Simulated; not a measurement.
# ZrIr3: response to strain

Aim: deform ZrIr3 (zz strain of -1 %) and compute stress, forces and field gradients with LAPW, PAW and all-electron datasets made for the crystal.

Program: an electronic-structure code. Level of theory: DFT LDA, scalar-relativistic. These are calculated values, not measurements.

### Step 1. The structure to begin with

Symmetry: Pm-3m, No. 221, cubic system. The conventional cell has a = 3.940 Å, b = 3.940 Å, c = 3.940 Å, α = 90.00°, β = 90.00°, γ = 90.00°. Around Zr (site symmetry m-3m) lie 12 Ir at 2.79 Å. Ir (site symmetry 4/mmm) is surrounded by 4 Zr at 2.79 Å and 8 Ir at 2.79 Å.

As a file:

```
Zr Ir
1.0
     3.94000    0.00000    0.00000
     0.00000    3.94000    0.00000
     0.00000    0.00000    3.94000
Zr Ir
1 3
Direct
  0.00000 0.00000 0.00000
  0.00000 0.50000 0.50000
  0.50000 0.00000 0.50000
  0.50000 0.50000 0.00000
```

Atoms are numbered in the order of the input: Zr1, Ir2, Ir3, Ir4.

### Step 2. After the deformation

Space group Pm-3m before, P4/mmm after.

### Step 3. LAPW, all electrons

Input file input.yaml:

```yaml
crystal:
  lattice:
    - [3.94, 0.0, 0.0]
    - [0.0, 3.94, 0.0]
    - [0.0, 0.0, 3.9006]
  atoms:
    - { symbol: Zr, position: [0.0, 0.0, 0.0] }
    - { symbol: Ir, position: [0.0, 0.5, 0.5] }
    - { symbol: Ir, position: [0.5, 0.0, 0.5] }
    - { symbol: Ir, position: [0.5, 0.5, 0.0] }
kpoints:
  mp_grid: { grid: [9, 9, 9] }
  band_path:
    path:
      - [0.0, 0.0, 0.0]
      - [0.0, 0.5, 0.0]
      - [0.5, 0.5, 0.0]
      - [0.0, 0.0, 0.0]
      - [0.0, 0.0, 0.5]
      - [0.0, 0.5, 0.5]
      - [0.5, 0.5, 0.5]
      - [0.0, 0.0, 0.5]
      - [0.0, 0.5, 0.0]
    npoints: 5
scf:
  occupations: { method: fermi_dirac, width: 0.03 }
hamiltonian:
  xc: lda
  pseudopotentials: { kind: all_electron, lapw: { basis_error: 0.001 } }
output:
  forces: true
  stress: true
  eigenvalues: true
```

Run with:

```
$ dft run input.yaml --threads 1 --pin off --max-ram 4096MiB --backend cpu --events-out ev --progress --plain --runs-dir out
```

Output, shortened:

```text
LAPW: plane waves up to 8.400 Å⁻¹, error target 1.0e-3 eV per atom; small_component_spin mean_spin; Zr in spheres of 1.386 Å, 28 of its electrons in bands, Dirac shells []; Ir in spheres of 1.386 Å, 41 of its electrons in bands, Dirac shells []
[...]
Pseudopotentials: kind: all_electron
Pseudopotential: Zr, LAPW, valence charge 28, Koelling and Harmon's equation, gaussian nucleus
Pseudopotential: Ir, LAPW, valence charge 41, Koelling and Harmon's equation, gaussian nucleus
Functional definition: SPW92
[...]
Crystal: 4 atoms, lattice volume = 60.551 Å³
Basis set: ecut = 268.81552936639974 eV, 619 PW (Γ), exchange–correlation at level 2
Bands: 91, of which v1, the nominal top of the filled ones, is band 76 counted from 1 (75 counted from 0)
Symmetry: 16 space group operations
Space group: P4/mmm (ITA 123), of the structure as read, at distance tolerance 3.9e-5 Å
k-points: 75 of 729
[...]
SCF iter   1: F=—  HF=-1552087.118905 eV  |F-HF|=—  |Δ(HF+E_count)|=         —  Δρ=2.25e-2  dr2=2.68e-1  ethr=1.77e-4  ⟨swp⟩=3.0  Hψ=42299  notcnv=0
[...]
the basis was enlarged: its passes take 1.6 MiB over the memory plan, 1 of 1 planned eigensolver slots
[...]
SCF iter  13: F=-1552086.630621 eV  HF=-1552086.630621 eV  |F-HF|=3.84e-8  |Δ(HF+E_count)|=   7.85e-8  Δρ=6.51e-6  dr2=2.87e-8  ethr=7.80e-11  ⟨swp⟩=2.0  Hψ=20134  notcnv=0
[...]
NSCF: frozen V_eff on 41 k-points
SCF converged after 13 iterations
Free energy (F): -1552086.630621 eV
[...]
E sigma→0 (E₀):  -1552086.626859 eV
Entropy (-TS):   -0.007523 eV (-1.881 meV/atom)
Fermi energy:    27.579701 eV
[...]
--- Forces (eV/Å), atoms counted from 1 ---
  atom   1  Zr     0.00000000     0.00000000     0.00000000
  atom   2  Ir    -0.00000000    -0.00000000     0.00000000
  atom   3  Ir     0.00000000     0.00000000     0.00000000
  atom   4  Ir    -0.00000000     0.00000000     0.00000000
[...]
--- Stress (GPa, compression-positive) ---
       -4.520653       0.000000       0.000000
        0.000000      -4.520653       0.000000
        0.000000       0.000000      -2.351694
  P = ⅓ Tr σ = -3.7977 GPa (-37.977 kbar)
--- Band table (eV; the first three rows and the last of 75) ---
[...]
```

Wall time 4.1 min (1 thread of Arm Neoverse V1, shared host); peak memory 1.1 GiB.

This run gives: pressure -3.80 GPa; no gap.

### Step 4. Frozen-core PAW

Input file input.yaml:

```yaml
crystal:
  lattice:
    - [3.94, 0.0, 0.0]
    - [0.0, 3.94, 0.0]
    - [0.0, 0.0, 3.9006]
  atoms:
    - { symbol: Zr, position: [0.0, 0.0, 0.0] }
    - { symbol: Ir, position: [0.0, 0.5, 0.5] }
    - { symbol: Ir, position: [0.5, 0.0, 0.5] }
    - { symbol: Ir, position: [0.5, 0.5, 0.0] }
kpoints:
  mp_grid: { grid: [9, 9, 9] }
scf:
  occupations: { method: fermi_dirac, width: 0.03 }
hamiltonian:
  xc: lda
  pseudopotentials: { kind: paw }
output:
  forces: true
  stress: true
  eigenvalues: true
  efg: { contact_densities: true }
```

Run with:

```
$ dft run input.yaml --threads 1 --pin off --max-ram 4096MiB --backend cpu --events-out ev --progress --plain --runs-dir out
```

Output, shortened:

```text
Zr, Ir: output.efg is read without spin–orbit coupling, which moves field gradients at and beside such atoms by some per cent and up to a factor of two; PAW files take it under magnetization.noncollinear and magnetization.spin_orbit
[...]
Pseudopotentials: kind: paw
Pseudopotential: Zr, paw, valence charge 12, recommended cutoff 420 eV (normal)
Pseudopotential: Ir, paw, valence charge 17, recommended cutoff 420 eV (normal)
[... 1 set-up line as earlier in the session ...]
[...]
Crystal: 4 atoms, lattice volume = 60.551 Å³
Basis set: ecut = 420 eV, 1205 PW (Γ)
Bands: 38, of which v1, the nominal top of the filled ones, is band 32 counted from 1 (31 counted from 0)
[... 2 set-up lines as earlier in the session ...]
k-points: 75 of 729
[...]
--- Stress (GPa, compression-positive) ---
       -4.541692       0.000000       0.000000
        0.000000      -4.541692       0.000000
        0.000000       0.000000      -2.371633
  P = ⅓ Tr σ = -3.8183 GPa (-38.183 kbar)
--- PAW observables at the nuclei: V_zz in 10²¹ V/m², potentials from the cell's mean, atoms counted from 1 ---
  atom   1  Zr V_zz =    -0.006022   η = 0.0000   by run symmetry: allowed
            electrostatic potential = -5941.543658 V   contact ρ = 488389.674951 e/Å³
  atom   2  Ir V_zz =    -3.224973   η = 0.1969   by run symmetry: allowed
            electrostatic potential = -15795.216040 V   contact ρ = 11123819.221369 e/Å³
  atom   3  Ir V_zz =    -3.224973   η = 0.1969   by run symmetry: allowed
            electrostatic potential = -15795.216040 V   contact ρ = 11123819.221369 e/Å³
  atom   4  Ir V_zz =    -2.107375   η = 0.0000   by run symmetry: allowed
            electrostatic potential = -15795.213462 V   contact ρ = 11123818.024309 e/Å³
--- Band table (eV; the first three rows and the last of 75) ---
[...]
```

Wall time 12 s (1 thread of Arm Neoverse V1, shared host); peak memory 0.47 GiB.

Result: pressure -3.82 GPa; no gap; Vzz Zr1 -0.01 (η = 0.00), Ir2 -3.22 (η = 0.20), Ir4 -2.11 (η = 0.00) (10²¹ V/m²).

### Step 5. Datasets made for this crystal

input.yaml: that of step 4 with these lines changed.

```diff
@@ -16,3 +16,3 @@
   xc: lda
-  pseudopotentials: { kind: paw }
+  pseudopotentials: { kind: all_electron, datasets: crystal }
 output:
```

Run with:

```
$ dft run input.yaml --threads 1 --pin off --max-ram 4096MiB --backend cpu --events-out ev --progress --plain --runs-dir out
```

Output, shortened:

```text
[...]
band count auto-derived: 41 (N_el = 63.0; filled up to band 32; 38 by the electrons, moments and atoms)
Zr, Ir: output.efg is read without spin–orbit coupling, which moves field gradients at and beside such atoms by some per cent and up to a factor of two; PAW files take it under magnetization.noncollinear and magnetization.spin_orbit
[...]
[... 1 set-up line as earlier in the session ...]
Pseudopotential: Zr, paw, valence charge 12, recommended cutoff 260 eV (normal), Koelling and Harmon's equation, gaussian nucleus
Pseudopotential: Ir, paw, valence charge 17, recommended cutoff 260 eV (normal), Koelling and Harmon's equation, gaussian nucleus
[... 1 set-up line as earlier in the session ...]
[...]
Crystal: 4 atoms, lattice volume = 60.551 Å³
Basis set: ecut = 260 eV, 587 PW (Γ)
Bands: 41, of which v1, the nominal top of the filled ones, is band 32 counted from 1 (31 counted from 0)
[...]
--- Stress (GPa, compression-positive) ---
       -4.521148       0.000000       0.000000
        0.000000      -4.521148       0.000000
        0.000000       0.000000      -2.352855
  P = ⅓ Tr σ = -3.7984 GPa (-37.984 kbar)
--- PAW observables at the nuclei: V_zz in 10²¹ V/m², potentials from the cell's mean, atoms counted from 1 ---
  atom   1  Zr V_zz =    -0.004048   η = 0.0000   by run symmetry: allowed
            electrostatic potential = -5937.408928 V   contact ρ = 488446.518214 e/Å³
  atom   2  Ir V_zz =    -3.166007   η = 0.1911   by run symmetry: allowed
            electrostatic potential = -15788.792233 V   contact ρ = 11117242.912265 e/Å³
  atom   3  Ir V_zz =    -3.166007   η = 0.1911   by run symmetry: allowed
            electrostatic potential = -15788.792233 V   contact ρ = 11117242.912264 e/Å³
  atom   4  Ir V_zz =    -2.029090   η = 0.0000   by run symmetry: allowed
            electrostatic potential = -15788.791012 V   contact ρ = 11117241.715831 e/Å³
--- Band table (eV; the first three rows and the last of 75) ---
[...]
```

It took 52 s on 1 thread of Arm Neoverse V1, shared host; peak memory 0.94 GiB.

Result: pressure -3.80 GPa; no gap; Vzz Zr1 0.00 (η = 0.00), Ir2 -3.17 (η = 0.19), Ir4 -2.03 (η = 0.00) (10²¹ V/m²).

### Step 6. Side by side

Stress (GPa, compression positive):

```
          method     xx     yy     zz    yz    xz    xy
            LAPW  -4.52  -4.52  -2.35  0.00  0.00  0.00
             PAW  -4.54  -4.54  -2.37  0.00  0.00  0.00
crystal datasets  -4.52  -4.52  -2.35  0.00  0.00  0.00
```

| method | pressure (GPa) | Vzz Zr1 (10²¹ V/m²) | Vzz Ir2 (10²¹ V/m²) | Vzz Ir4 (10²¹ V/m²) | SCF cycles, by the record's count |
| --- | --- | --- | --- | --- | --- |
| LAPW | -3.80 | – | – | – | 13 |
| PAW | -3.82 | -0.01 | -3.22 | -2.11 | 6 |
| crystal datasets | -3.80 | 0.00 | -3.17 | -2.03 | 13 |

### Step 7. Summary of results

| quantity | value |
| --- | --- |
| pressure | LAPW -3.80, PAW -3.82, crystal datasets -3.80 GPa |
| largest shear or deviatoric stress (LAPW) | 1.45 GPa |

In words: The largest part of the stress beyond the pressure is 1.45 GPa in size, in the zz component; the atoms are carried along and not relaxed. No run of the undeformed cell stands beside it, so pressure and stress hold what the given cell had before the change, as far as its symmetry allows. PAW: stress within 0.03 GPa of LAPW. Crystal datasets: stress within 0.01 GPa of LAPW. Spin-orbit coupling is left out, though the cell holds Ir; in elements this heavy it can shift bands and gaps by tenths of an eV.
